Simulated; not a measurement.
**PdTe2 (P-3m1): equation of state**

One table from this session's results is given with a row withheld; the runs are named, their logs left out.

The COD entry's cell or inner coordinates are ideal or old and differ from later refinements, so a difference from it is no clean test against experiment.

Program: an electronic-structure code. Level of theory: DFT PBE, scalar-relativistic, plane waves, PAW. These are calculated values, not measurements.

The runs add the D3(BJ) dispersion term to the functional named.

## The system as given

It takes space group P-3m1 (No. 164, trigonal). Conventional cell: a = 4.043 Å, b = 4.043 Å, c = 5.069 Å, α = 90.00°, β = 90.00°, γ = 120.00°. Around Te (site symmetry 3m) lie 3 Pd at 2.71 Å. Around Pd (site symmetry -3m) lie 6 Te at 2.71 Å.

Coordinates:

```cif
data_structure
_symmetry_space_group_name_H-M 'P-3m1'
_symmetry_Int_Tables_number 164
_cell_length_a 4.0433
_cell_length_b 4.0433
_cell_length_c 5.0692
_cell_angle_alpha 90.000
_cell_angle_beta 90.000
_cell_angle_gamma 120.000
_cell_volume 71.77
loop_
_atom_site_label
_atom_site_type_symbol
_atom_site_symmetry_multiplicity
_atom_site_Wyckoff_symbol
_atom_site_fract_x
_atom_site_fract_y
_atom_site_fract_z
_atom_site_occupancy
Te1 Te 2 d 0.33333 0.66667 0.27137 1
Pd1 Pd 1 a 0.00000 0.00000 0.00000 1
```

This cell comes from an earlier session at PBE: 23.923 Å³/atom at 0.00 GPa, on a 10×10×8 mesh.

Volume factors to run: 0.980, 1.020, 0.960, 1.040.

Set-up of the first run:

The input, input.yaml:

```yaml
crystal:
  lattice:
    - [4.0161396392, 0.0, 0.0]
    - [-2.0080698196, 3.4780789527, 0.0]
    - [0.0, 0.0, 5.0351499635]
  atoms:
    - { symbol: Te, position: [0.3333333333, 0.6666666667, 0.2713667863] }
    - { symbol: Te, position: [0.6666666667, 0.3333333333, 0.7286332137] }
    - { symbol: Pd, position: [0.0, 0.0, 0.0] }
basis:
  ecutwfc: 420
  ecutrho_ratio: 4
kpoints:
  mp_grid: { grid: [10, 10, 8] }
hamiltonian:
  xc: pbe
  dispersion: d3bj
scf:
  occupations: { method: gaussian, width: 0.05 }
output:
  forces: true
  stress: true
  eigenvalues: true
relax:
  f_tol: 0.01
  max_steps: 40
  cell: { stress_tol: 0.1, fix: [volume] }
```

The run is started by

```console
$ dft run input.yaml --threads 2 --pin off --max-ram 5120MiB --backend cpu --events-out ev --progress --plain --runs-dir out
```

Steps of the session up to this table: Volume × 0.980; Scaling the volume by 1.020; At 0.960 of the relaxed volume; At 1.040 of the relaxed volume.

One of the session's tables, all rows but one given; the rest of the session is left out.

It belongs to the step «Energy and pressure against volume». 

| volume (Å³/atom) | energy (meV/atom) | pressure (GPa) |
| --- | --- | --- |
| 22.966 | 8.52 | 3.12 |
| 23.444 | ? | ? |
| 23.923 | 0.00 | 0.00 |
| 24.401 | 1.86 | -1.29 |
| 24.880 | 7.32 | -2.40 |

Q: Estimate the row for volume (Å³/atom) = 23.444 from the others.

Worked estimate for «energy (meV/atom)». A straight line through the neighbours (22.966, 8.52) and (23.923, 0.00) gives 8.52 + (0.00 − 8.52) × (23.444 − 22.966) / (23.923 − 22.966) = 4.26; a parabola fitted to 3 rows on both sides gives 2.22.

The run gave: energy (meV/atom): 2.03; pressure (GPa): 1.42. In «energy (meV/atom)» the line misses by +2.23 and the parabola by +0.19.

Wall times with 3 atoms in the input, where recorded: PBE+D3(BJ) fixed-volume relaxation (4 runs), 50 to 54 s each; PBE+D3(BJ) single point, 96 s. They ran on 2 threads of AMD EPYC (Zen 3). Each time covers all that its run computed. The hosts were shared with other jobs. The program was a development build.
